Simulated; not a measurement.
# BeNi (Pm-3m): reference runs

Reference runs on BeNi: the cell as given and a disturbed copy.

Program: an electronic-structure code. These are calculated values, not measurements. Logs are shortened: lines on timing, memory, paths and dates and some standing lists are left out, and cuts for length are marked.

### Step 1. The structure

The structure is cubic, space group Pm-3m (No. 221). The conventional cell has a = 2.587 Å, b = 2.587 Å, c = 2.587 Å, α = 90.00°, β = 90.00°, γ = 90.00°. Around Ni (site symmetry m-3m) lie 8 Be at 2.24 Å. Around Be (site symmetry m-3m) lie 8 Ni at 2.24 Å.

The cell comes from a database or a generator and needn't be the stable form of this composition.

### Step 2. Single point, PBE, collinear spin, ferromagnetic start

File input.yaml:

```yaml
crystal:
  lattice:
    - [2.58699959, 0.0, 0.0]
    - [0.0, 2.58699959, 0.0]
    - [0.0, 0.0, 2.58699959]
  atoms:
    - { symbol: Ni, position: [0.5, 0.5, 0.5], spin: 1.0 }
    - { symbol: Be, position: [0.0, 0.0, 0.0] }
hamiltonian:
  xc: pbe
  pseudopotentials: { kind: paw }
magnetization:
  spin_polarized: true
kpoints:
  mp_grid: { grid: [10, 10, 10] }
scf:
  occupations: { method: fermi_dirac, width: 0.05 }
output:
  forces: true
  stress: true
  eigenvalues: true
```

Potentials or basis: built-in PAW.

Run with:

```sh
dft run input.yaml --threads 2 --pin off --max-ram 5120MiB --backend cpu --events-out ev --progress --plain --runs-dir out
```

The log of the run:

```text
Warning: RAYON_NUM_THREADS=2 ignored (pool sized by the plan → 2); use --threads N
Engine: dft, x86_64-unknown-linux-gnu
Pseudopotentials: kind: paw
Pseudopotential: Ni, paw, valence charge 18, recommended cutoff 420 eV (normal), Ni.paw
Pseudopotential: Be, paw, valence charge 2, recommended cutoff 420 eV (normal), Be.paw
Functional definition: PBE
  parameter kappa = 0.804
  parameter beta = 0.06672455060314922
  exchange = pbe_x(kappa = kappa, mu = beta*pi^2/3)
  correlation = pbe_c(beta = beta)
Crystal: 2 atoms, lattice volume = 17.314 Å³
Basis set: ecut = 420 eV, 341 PW (Γ), exchange–correlation on 36×36×36 points (8 copies of the dense FFT grid, shifted against one another)
Bands: 15, of which v1, the nominal top of the filled ones, is band 10 counted from 1 (9 counted from 0)
Symmetry: 48 space group operations
Space group: Pm-3m (ITA 221), of the structure as read, at distance tolerance 2.6e-5 Å
Magnetic group: BNS 221.92 (UNI 1594), of the structure as read, at distance tolerance 2.6e-5 Å
k-points: 56 of 1000
Non-local potential: Ni, projectors of the file, l = 0: 3, l = 1: 2, l = 2: 3, l = 3: 1
Non-local potential: Be, projectors of the file, l = 0: 2, l = 1: 2, l = 2: 1
PAW form: soft (Blöchl's): semilocal exchange-correlation on the pseudo side does not see the compensation charge
PAW one-centre angular grid: Ni, 590 points (default); XC on 64 Gauss nodes
PAW one-centre angular grid: Be, 110 points (default); XC on 64 Gauss nodes
Initial density: superposition of atomic densities (chi_scale 0.1, normalization cell)
Starting moments: Σ|m| = 1 μB on 1 of 2 sites
Initial wavefunctions: pseudopotential atomic-orbital guess
Functional: x = pbe(κ = 0.804, μ = 0.2195149727645171), c = pbe(β = 0.06672455060314922)
SCF iter   1: F=—  HF=-5933.260088 eV  |F-HF|=—  |Δ(HF+E_count)|=         —  Δρ=1.72e-1 (↑1.72e-1 ↓3.79e-2)  dr2=2.90e0  dr2_m=1.51e0  M=0.091 μB ∫|m|=0.152 μB  β_m=0.30  ethr=3.10e-3  ⟨swp⟩=5.1  Hψ=8252  notcnv=0
Mixer restart at iter 1: flushing history
preconditioner: auto → none  [metal: Δε(μ)=0.027 eV  Ē_g=11.481 eV  σ=0.050 eV  W_gap=0.13  n_scr=6 (ndim 8)  ℏωp=30.9 eV  f_vac=0.000  D(μ)=0.88/eV (n_scr^D=6)  sad-step TF]
SCF iter   2: F=—  HF=-5932.126773 eV  |F-HF|=—  |Δ(HF+E_count)|=    1.13e0  Δρ=8.56e-2 (↑5.14e-2 ↓8.56e-2)  dr2=9.64e-2  dr2_m=7.10e-1  M=0.120 μB ∫|m|=0.150 μB  β_m=0.36  ethr=3.10e-3  ⟨swp⟩=2.2  Hψ=3778  notcnv=0  defer=44
SCF iter   3: F=—  HF=-5932.687233 eV  |F-HF|=—  |Δ(HF+E_count)|=   5.60e-1  Δρ=5.11e-2 (↑4.34e-2 ↓5.11e-2)  dr2=7.53e-3  dr2_m=3.48e-1  M=0.099 μB ∫|m|=0.122 μB  β_m=0.63  ethr=4.82e-4  ⟨swp⟩=2.7  Hψ=3737  notcnv=0  defer=50
SCF iter   4: F=—  HF=-5933.384102 eV  |F-HF|=—  |Δ(HF+E_count)|=   6.97e-1  Δρ=2.28e-2 (↑8.73e-3 ↓2.28e-2)  dr2=1.12e-1  dr2_m=8.34e-3  M=0.043 μB ∫|m|=0.051 μB  β_m=0.83  ethr=3.76e-5  ⟨swp⟩=2.8  Hψ=3892  notcnv=0  defer=57
SCF iter   5: F=—  HF=-5933.410701 eV  |F-HF|=—  |Δ(HF+E_count)|=   2.66e-2  Δρ=6.26e-3 (↑5.77e-3 ↓6.26e-3)  dr2=1.56e-2  dr2_m=5.92e-5  M=0.009 μB ∫|m|=0.012 μB  β_m=0.79  ethr=3.76e-5  ⟨swp⟩=3.0  Hψ=4029  notcnv=0  defer=62
SCF iter   6: F=—  HF=-5933.412570 eV  |F-HF|=—  |Δ(HF+E_count)|=   1.87e-3  Δρ=2.53e-3 (↑2.53e-3 ↓1.07e-3)  dr2=1.47e-3  dr2_m=9.54e-5  M=0.010 μB ∫|m|=0.012 μB  β_m=0.90  ethr=3.76e-5  ⟨swp⟩=2.2  Hψ=2943  notcnv=0  defer=64
SCF iter   7: F=—  HF=-5933.412578 eV  |F-HF|=—  |Δ(HF+E_count)|=   7.31e-6  Δρ=9.44e-4 (↑9.44e-4 ↓2.30e-4)  dr2=6.93e-5  dr2_m=5.19e-5  M=0.005 μB ∫|m|=0.006 μB  β_m=0.95  ethr=7.33e-6  ⟨swp⟩=1.6  Hψ=1936  notcnv=0  defer=64
SCF iter   8: F=—  HF=-5933.412581 eV  |F-HF|=—  |Δ(HF+E_count)|=   3.48e-6  Δρ=3.74e-4 (↑3.74e-4 ↓2.90e-4)  dr2=5.30e-5  dr2_m=3.44e-7  M=0.001 μB ∫|m|=0.001 μB  β_m=0.97  ethr=3.46e-7  ⟨swp⟩=1.5  Hψ=1806  notcnv=0  defer=64
SCF iter   9: F=—  HF=-5933.412583 eV  |F-HF|=—  |Δ(HF+E_count)|=   1.84e-6  Δρ=1.83e-5 (↑1.83e-5 ↓1.69e-5)  dr2=1.33e-7  dr2_m=8.85e-10  M=0.000 μB ∫|m|=0.000 μB  β_m=0.97  ethr=2.65e-7  ⟨swp⟩=2.2  Hψ=2143  notcnv=0  defer=64
SCF iter  10: F=—  HF=-5933.412583 eV  |F-HF|=—  |Δ(HF+E_count)|=   1.68e-8  Δρ=1.35e-6 (↑1.14e-6 ↓1.35e-6)  dr2=7.20e-10  dr2_m=5.28e-11  M=0.000 μB ∫|m|=0.000 μB  β_m=0.99  ethr=6.65e-10  ⟨swp⟩=2.4  Hψ=2580  notcnv=0  defer=64
SCF iter  11: F=-5933.412583 eV  HF=-5933.412583 eV  |F-HF|=1.99e-9  |Δ(HF+E_count)|=  2.12e-10  Δρ=2.22e-6 (↑2.15e-6 ↓2.22e-6)  dr2=2.15e-9  dr2_m=1.09e-12  M=0.000 μB ∫|m|=0.000 μB  ethr=3.60e-12  ⟨swp⟩=3.6  Hψ=5709  notcnv=0
SCF 1 converged in 11 iterations: F = -5933.412583 eV  dr2 = 2.15e-9
WARN: the starting moments were not kept: the SCF closed with an absolute magnetisation of 2.6e-6 μB, where they sum to 1 μB in size (1 site). That is at most 0.1 of that sum. Measured as dr2_m measures the in/out step, that magnetisation stands 1.5e-11 eV from none, at or under the dr2_threshold of 1.0e-7 eV: it is no larger than a step whose dr2_m would equal this threshold. The system may hold no moment; this SCF shows only that its start led to no more than that. To try another start: raise the starting moments (crystal.atoms[].spin, magnetization.per_species, magnetization.initial_magnetization, or on a non-collinear deck that types none of these the spinor_matrix: blocks that start its atoms; where the total moment is fixed, keep their sum and leave initial_magnetization as it is; typed ones take the place of any that the run laid by itself, positive ones on a crystal's lanthanoids without a Hubbard term where scf.initial_density.shell_occupations: [] is typed) or, if the notice of its spin-set hold's release reads "site moments contracting" or "site moments show no strong build", lengthen the hold (scf.mixing.spin_hold: { on: { confirm: 4 } }). Each may lead to a state that holds a moment. A second SCF, from the converged charge density, with the starting moments and any scf.initial_density.shell_occupations laid on it anew, would have followed, and was not run: the deck does not ask for one (magnetization.retry_lost_moments is false, the default). To let it run, set magnetization.retry_lost_moments: true and run the deck again, where that key's refused combinations let it; where memory then withholds it, that run's warning says so.
SCF converged after 11 iterations
Magnetization: 0.0000 μB (10.0000 up, 10.0000 down)
Absolute magnetization: 0.0000 μB (∫|ρ↑−ρ↓|, with the PAW one-centre terms)
Spin contamination: 0.0000 ħ² per cell (⟨S²⟩ above its minimum at these occupations)
Per-site moments (μB) at R_I (Å): [(2.2368524451773635e-6, 0.9241680378644701), (2.2195643404199602e-7, 0.9241680378644701)]
Free energy (F): -5933.412583 eV
Harris-Foulkes:  -5933.412583 eV  (|F-HF|=1.99e-9)
Internal energy: -5933.403852 eV  (E = F + TS)
E sigma→0 (E₀):  -5933.408218 eV
Entropy (-TS):   -0.008731 eV (-4.365 meV/atom)
Fermi energy:    15.348254 eV
--- Per-component energies (eV) ---
  E_band       = -323.156004
  E_kinetic    = 306.350722
  E_local      = -4055.686028  (includes V_loc(G=0)·N_el)
  E_nonlocal   = 638.824452
  E_hartree    = 1723.018113
  E_xc         = -106.054071
  E_vxc        = -132.145068  (∫ρ·V_xc dr)
  E_paw        = -1689.138151  (= ΣΔE_a)
  E_vpaw       = -526.533003  (= ΣTr[D̂ρ^β])
  E_aug_tail   = 0.000579  (compensation charges beyond the density's cutoff)
  E_ewald      = -2750.719468
  E_smearing   = -0.008731  (= −TS)
  E_closure    = -0.000000  (closes the sum)
  Σ components = -5933.412583   (vs F -5933.412583, Δ=0.00e0)
--- Forces (eV/Å), atoms counted from 1 ---
  atom   1  Ni     0.00000000    -0.00000000     0.00000000
  atom   2  Be    -0.00000000     0.00000000     0.00000000
  max |Σ_I F_I| component: 1.39e-28 eV/Å
--- Stress (GPa, compression-positive) ---
        5.630863      -0.000000       0.000000
       -0.000000       5.630863       0.000000
       -0.000000       0.000000       5.630863
  P = ⅓ Tr σ = 5.6309 GPa (56.309 kbar)
--- Band table (eV; the first three rows and the last of 112) ---
  k-point 0 ↑: bands = ["-88.2705", "-48.6301", "-48.6301", "-48.6301", "4.7866", "11.6802", "11.6802", "14.0053", "14.0053", "14.0053", "22.2585", "22.2585", "22.2585", "29.5861", "29.5861"]
  k-point 1 ↑: bands = ["-88.2699", "-48.6377", "-48.6294", "-48.6294", "4.9902", "11.6989", "11.7203", "13.8852", "13.8852", "14.0135", "21.1008", "22.5798", "22.5798", "29.6309", "30.8477"]
  k-point 2 ↑: bands = ["-88.2682", "-48.6575", "-48.6278", "-48.6278", "5.5853", "11.7022", "11.8270", "13.5945", "13.5945", "14.0351", "18.9432", "23.4704", "23.4704", "29.7634", "32.9516"]
  k-point 55 ↓: bands = ["-88.2503", "-48.6930", "-48.6930", "-48.6930", "10.6031", "10.6031", "10.6031", "14.6548", "14.6548", "21.0232", "21.0232", "21.0232", "21.4344", "21.4344", "21.4344"]
```

Wall time 3.2 s (2 threads of Intel Xeon at 2.70GHz, shared host); peak memory 0.33 GiB.

Results:

| Property | Result |
| --- | --- |
| Free energy | -5933.4126 eV |
| Pressure | 5.6 GPa |
| Band gap on the k mesh | none (metal or under the smearing width) |
| Net moment | 0.00 μB per cell |
| Absolute moment | 0.00 μB per cell |

Levels at points of the mesh, in eV from the Fermi level:
Spin up:
```tsv
k point	band 6	band 7	band 8	band 9	band 10	band 11	band 12	band 13	band 14	band 15
(0.00, 0.00, 0.00)	-3.67	-3.67	-1.34	-1.34	-1.34	6.91	6.91	6.91	14.24	14.24
(0.00, 0.00, -0.50)	-5.06	-3.23	-2.40	-2.40	-1.26	0.00	11.63	11.63	14.94	16.82
(0.00, -0.50, -0.50)	-3.35	-2.22	-2.22	-2.00	-2.00	-0.73	4.95	5.93	11.95	19.33
(-0.50, -0.50, -0.50)	-4.75	-4.75	-0.69	-0.69	5.67	5.67	5.67	6.09	6.09	6.09
```
Spin down:
```tsv
k point	band 7	band 8	band 9	band 10	band 11	band 12	band 13	band 14
(0.00, 0.00, 0.00)	-3.67	-1.34	-1.34	-1.34	6.91	6.91	6.91	14.24
(0.00, 0.00, -0.50)	-3.23	-2.40	-2.40	-1.26	0.00	11.63	11.63	14.94
(0.00, -0.50, -0.50)	-2.22	-2.22	-2.00	-2.00	-0.73	4.95	5.93	11.95
(-0.50, -0.50, -0.50)	-4.75	-0.69	-0.69	5.67	5.67	5.67	6.09	6.09
```

Caveat: the starting moments weren't kept.

### Step 3. Single point, PBE, collinear spin, ferromagnetic start (atoms moved at random, drawn with an rms of 0.05 Å)

Edit input.yaml of step 2 so:

```diff
@@ -6,4 +6,4 @@
   atoms:
-    - { symbol: Ni, position: [0.5, 0.5, 0.5], spin: 1.0 }
-    - { symbol: Be, position: [0.0, 0.0, 0.0] }
+    - { symbol: Ni, position: [0.502994, 0.510251, 0.510936], spin: 1.0 }
+    - { symbol: Be, position: [0.018138, 0.013341, -0.019908] }
 hamiltonian:
@@ -21 +21,5 @@
   eigenvalues: true
+  write_density: true
+  write_potential: true
+  elf: true
+  volumetric_format: npy
```

Potentials or basis: built-in PAW.

Run with:

```sh
dft run input.yaml --threads 2 --pin off --max-ram 5120MiB --backend cpu --events-out ev --progress --plain --runs-dir out
```

Run time: 28 s. Hardware: 2 threads of Intel Xeon at 2.70GHz, shared host; peak memory 0.6 GiB.

Results (log left out):

| Quantity | Value |
| --- | --- |
| Free energy | -5933.3838 eV |
| Pressure | 6.3 GPa |
| Largest force | 0.646 eV/Å |
| Band gap on the k mesh | none (metal or under the smearing width) |
| Net moment | 0.00 μB per cell |
| Absolute moment | 0.00 μB per cell |

Forces in eV/Å, atoms in the order of the input:
```
Ni   0.287  0.059 -0.576
Be  -0.287 -0.059  0.576
```

Stress tensor (GPa, compression positive):
```
 6.41  0.06 -0.58
 0.06  6.58 -0.12
-0.58 -0.12  5.85
```

Levels at points of the mesh, in eV from the Fermi level:
Spin up:
| k point | band 6 | band 7 | band 8 | band 9 | band 10 | band 11 | band 12 | band 13 | band 14 | band 15 |
| --- | --- | --- | --- | --- | --- | --- | --- | --- | --- | --- |
| (0.00, 0.00, 0.00) | -3.68 | -3.68 | -1.36 | -1.35 | -1.34 | 6.91 | 6.93 | 6.98 | 14.18 | 14.24 |
| (0.00, 0.00, -0.50) | -5.06 | -3.24 | -2.40 | -2.40 | -1.26 | 0.01 | 11.57 | 11.60 | 14.98 | 16.83 |
| (0.00, -0.50, 0.00) | -5.06 | -3.24 | -2.41 | -2.39 | -1.26 | 0.00 | 11.52 | 11.62 | 15.04 | 16.69 |
| (0.00, -0.50, -0.50) | -3.39 | -2.24 | -2.20 | -1.98 | -1.97 | -0.74 | 4.93 | 5.91 | 11.97 | 19.36 |
| (-0.50, 0.00, 0.00) | -5.06 | -3.24 | -2.41 | -2.39 | -1.26 | 0.00 | 11.53 | 11.63 | 15.03 | 16.73 |
| (-0.50, 0.00, -0.50) | -3.40 | -2.21 | -2.15 | -2.01 | -2.00 | -0.74 | 4.93 | 5.90 | 11.97 | 19.34 |
| (-0.50, -0.50, 0.00) | -3.36 | -2.31 | -2.30 | -1.91 | -1.91 | -0.74 | 4.94 | 5.92 | 11.99 | 19.37 |
| (-0.50, -0.50, -0.50) | -4.74 | -4.74 | -0.70 | -0.70 | 5.36 | 5.39 | 5.68 | 6.06 | 6.36 | 6.40 |
Spin down:
| k point | band 6 | band 7 | band 8 | band 9 | band 10 | band 11 | band 12 | band 13 | band 14 | band 15 |
| --- | --- | --- | --- | --- | --- | --- | --- | --- | --- | --- |
| (0.00, 0.00, 0.00) | -3.68 | -3.68 | -1.36 | -1.35 | -1.34 | 6.91 | 6.93 | 6.98 | 14.18 | 14.24 |
| (0.00, 0.00, -0.50) | -5.06 | -3.24 | -2.40 | -2.40 | -1.26 | 0.01 | 11.57 | 11.60 | 14.98 | 16.83 |
| (0.00, -0.50, 0.00) | -5.06 | -3.24 | -2.41 | -2.39 | -1.26 | 0.00 | 11.52 | 11.62 | 15.04 | 16.69 |
| (0.00, -0.50, -0.50) | -3.39 | -2.24 | -2.20 | -1.98 | -1.97 | -0.74 | 4.93 | 5.91 | 11.97 | 19.36 |
| (-0.50, 0.00, 0.00) | -5.06 | -3.24 | -2.41 | -2.39 | -1.26 | 0.00 | 11.53 | 11.63 | 15.03 | 16.73 |
| (-0.50, 0.00, -0.50) | -3.40 | -2.21 | -2.15 | -2.01 | -2.00 | -0.74 | 4.93 | 5.90 | 11.97 | 19.34 |
| (-0.50, -0.50, 0.00) | -3.36 | -2.31 | -2.30 | -1.91 | -1.91 | -0.74 | 4.94 | 5.92 | 11.99 | 19.37 |
| (-0.50, -0.50, -0.50) | -4.74 | -4.74 | -0.70 | -0.70 | 5.36 | 5.39 | 5.68 | 6.06 | 6.36 | 6.40 |

Caveat: the starting moments weren't kept.
